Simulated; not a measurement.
## Fe2B: a prediction, then the measurements

The calculation used DFT PBE, scalar-relativistic, plane waves, PAW.

Settings: cutoff 420 eV, Γ-centred mesh 12×12×12 on the computed 6-atom cell, Gaussian smearing of 0.10 eV; collinear spin from starting moments 2.1 2.1 2.1 2.1 -0.1 -0.1 μB.

Relaxed structure:

```cif
data_structure
_symmetry_space_group_name_H-M 'I4/mcm'
_symmetry_Int_Tables_number 140
_cell_length_a 5.0488
_cell_length_b 5.0488
_cell_length_c 4.2310
_cell_angle_alpha 90.000
_cell_angle_beta 90.000
_cell_angle_gamma 90.000
_cell_volume 107.85
loop_
_atom_site_label
_atom_site_type_symbol
_atom_site_symmetry_multiplicity
_atom_site_Wyckoff_symbol
_atom_site_fract_x
_atom_site_fract_y
_atom_site_fract_z
_atom_site_occupancy
Fe1 Fe 8 h 0.16667 0.66667 0.00000 1
B1 B 4 a 0.00000 0.00000 0.25000 1
```

* Space group: I4/mcm (No. 140)
* Volume per atom: 8.99 Å³
* Formation energy from the elements' standard states (uncorrected): -0.313 eV/atom
* Kohn–Sham band gap: none (metal)
* Density of states at the Fermi level: 4.6 states/eV per cell
* Orbital (Löwdin) character within 0.5 eV of the Fermi level: Fe 3d 90 %
* Bader charge by site (e): Fe (4 in the cell) 0.28, B (2 in the cell) -0.56
* Total moment: 7.31 μB per cell
* Moment by site (μB): Fe1 1.87, Fe2 1.87, Fe3 1.87, Fe4 1.87, B5 -0.12, B6 -0.12

Only this magnetic start was tried.

**Against measurements.**

Against the measured lattice constant a of Fe2B, 5.1087 Å (a printed reference work (data compilation, original work of 1968)), the calculated 5.049 Å is off by -1.2 %. A measured lattice constant c of Fe2B is 4.2497 Å (a printed reference work (data compilation, original work of 1968)); the calculated 4.231 Å falls short of it by 0.4 %. The calculation is for 0 K without zero-point motion.

It was relaxed from a cell as deposited in COD. Löwdin shares on free-atom orbitals overweight diffuse shells.

Timing: of two of the runs behind this (inputs of 6 atoms), the shorter took 6.5 min of wall time and the longer 10 min, on one thread of Intel Xeon at 2.5 GHz (Skylake/Cascade Lake). Among them: PBE cell relaxation, 10 min. Launch command: `dft run input.yaml --threads 1 --pin off --max-ram 2560MiB --backend cpu --events-out ev --progress --plain --runs-dir out`. The hosts were shared, so the times are rough. The program was a development build.
